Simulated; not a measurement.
## Does relaxation matter for the field gradients of LiSbWO6?

Start: a structure deposited in the COD, atoms as given.

Space group Pbcn (No. 60); a = 4.6664, b = 17.4435, c = 4.9941 Å.

```
site  Wyckoff  site symmetry       x       y       z
  Li       4c            .2.  0.0000  0.0569  0.2500
  Sb       4c            .2.  0.0000  0.7184  0.2500
   W       4c            .2.  0.0000  0.3980  0.2500
 O13       8d              1  0.2146  0.3652  0.5684
 O21       8d              1  0.2379  0.0413  0.6065
 O29       8d              1  0.2562  0.2069  0.5755
```

One atom of each set is listed.

Computed with an electronic-structure code: DFT, PBE, plane waves and PAW, scalar-relativistic, 420 eV cutoff, Γ-centred 5×2×5 k-points, Fermi–Dirac smearing 0.02 eV.

The largest force at the start is 1.4 eV/Å. Relaxing the ions at fixed cell moves them by 0.113 Å at most (atom 3, Li) and 0.054 Å rms.

| site | moved (Å) | first shell before | first shell after | V_zz before (10²¹ V/m²) | η before |
| --- | --- | --- | --- | --- | --- |
| Sb | 0.011 | 6 O at 1.97–1.99 Å | 6 O at 1.99–2.01 Å | 5.36 | 0.89 |
| W | 0.033 | 4 O at 1.77–1.96 Å; also 2 O at 2.32 Å | 4 O at 1.75–1.92 Å; also 2 O at 2.32 Å | 22.1 | 0.17 |
| O13 | 0.054 | 1 W at 1.96 Å, 1 Sb at 1.99 Å, 1 Li at 2.11 Å | 1 W at 1.92 Å, 1 Sb at 2.00 Å, 1 Li at 2.21 Å | -7.49 | 0.83 |
| O21 | 0.046 | 1 W at 1.77 Å, 2 Li at 2.12–2.16 Å | 1 W at 1.75 Å, 2 Li at 2.08–2.11 Å | 2.03 | 0.29 |
| O29 | 0.035 | 2 Sb at 1.97–1.99 Å, 1 W at 2.32 Å | 2 Sb at 1.99–2.01 Å, 1 W at 2.32 Å | -11.06 | 0.92 |

**Question.** What are V_zz and η after the relaxation?

**Answer.** 

```json
{"site": "Sb", "V_zz after": "4.39", "η after": "0.93", "change of V_zz": "-0.97"}
{"site": "W", "V_zz after": "24.0", "η after": "0.37", "change of V_zz": "+1.84"}
{"site": "O13", "V_zz after": "7.37", "η after": "0.99", "change of V_zz": "–"}
{"site": "O21", "V_zz after": "1.58", "η after": "0.35", "change of V_zz": "-0.45"}
{"site": "O29", "V_zz after": "-11.25", "η after": "0.88", "change of V_zz": "-0.19"}
```

The largest change of V_zz along a kept axis is on W, from 22.1 to 24.0. In per cent, |V_zz| changes by -18 on Sb, +8 on W, -22 to +2 on O (all sites that start above 0.5, bar those whose gradient vanishes or changes sign or whose main axis turns by over 40°). Where |V_zz| stays above 0.1 and the axes keep their order, η moves most on W, from 0.17 to 0.37. On O13 the largest principal value lies along another axis in the second run, so the two V_zz can't be compared directly. Sites with |V_zz| of 0.02 or less aren't listed.

Without spin–orbit coupling the gradients at and beside W can be off by some per cent, at some sites by more. With these PAW files V_zz is typically within 2 to 3 % of all-electron values, but misses above 10 % occur on Sb.
After: At this cell the principal stresses reach 5 GPa in size with PBE, which can matter for small gradients.

Run times: of two timed runs behind this (inputs of 36 atoms), the shorter needed 2.8 min of wall time and the longer 7.1 min, on one thread of Arm Neoverse V2. Launch command: `dft run input.yaml --threads 1 --pin off --max-ram 3072MiB --backend cpu --events-out ev --progress --plain --runs-dir out`. The hosts were shared, so the times are rough. The program was a development build.
